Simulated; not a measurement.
## Sensitivity of the gradients in BaTiO3 to the input

Cell: an entry of the Crystallography Open Database (COD), taken as it stands.

```
Ba Ti O
1.0
     3.98410    0.00000    0.00000
     0.00000    2.83705    2.84580
     0.00000   -2.83705    2.84580
Ba Ti O
1 1 3
Direct
  0.00000 0.00000 0.00000
  0.50000 0.50790 0.50790
  0.00000 0.49210 0.49210
  0.50000 0.50251 0.99371
  0.50000 0.99371 0.50251
```

Atom numbers follow the list; atoms alike are taken as one site, whose name carries the number of the first.

Reference run. Method: Kohn–Sham DFT, PBE, plane waves and PAW, scalar-relativistic, 420 eV cutoff, Γ-centred 8×8×8 k-points, Fermi–Dirac smearing 0.02 eV.

**Question.** The input is changed as follows: `hamiltonian.pseudopotentials`: {kind: paw} → {kind: paw, source: jth}; `kpoints.mp_grid.grid`: [8, 8, 8] → [3, 3, 3]. What happens to V_zz (10²¹ V/m²) and η?

**Answer.** 

```
site  atom  V_zz reference  η reference  V_zz changed  η changed
  Ba     1           -0.13         0.24         -0.15       0.07
  Ti     2           -0.63         0.07         -0.62       0.12
  O3     3            2.52         0.03          2.23       0.01
  O4     4            2.57         0.05          2.17       0.06
```

The largest change of V_zz is on O4, from 2.57 to 2.17. In per cent, |V_zz| changes by -3 on Ti, -15 to -12 on O (all sites that start above 0.5). Where |V_zz| stays above 0.1, η moves most on Ba, from 0.24 to 0.07. The cutoff that the program takes moves with it, from 420 to 1380 eV. The changed run reads another set of PAW files. At these positions the changed run has forces up to 0.5 eV/Å, so its atoms aren't at their own equilibrium. SCF iterations: 6 and 10. New warnings: cores frozen at nuclei, radial quadrature taken. In the changed run the k-mesh is coarser than the standard one, so its values aren't converged ones.

On the reference run: The values hang on the deposited positions: relaxing the atoms moves V_zz on Ba from -0.13 to 0.55, on Ti from -0.63 to 0.87, on O4 from 2.57 to 1.96. Without spin–orbit coupling (the program notes it for Ba) the gradients can shift by some per cent, and by up to a factor of two, as the program warns.

Time and hardware: 3 timed runs behind this (inputs of 5 atoms) took 7.7 to 78 s of wall time each, on one thread of Intel Xeon Platinum 8488C (Sapphire Rapids). Launch command: `dft run input.yaml --threads 1 --pin off --max-ram 3072MiB --backend cpu --events-out ev --progress --plain --runs-dir out`. The hosts were shared, and the program was a development build.
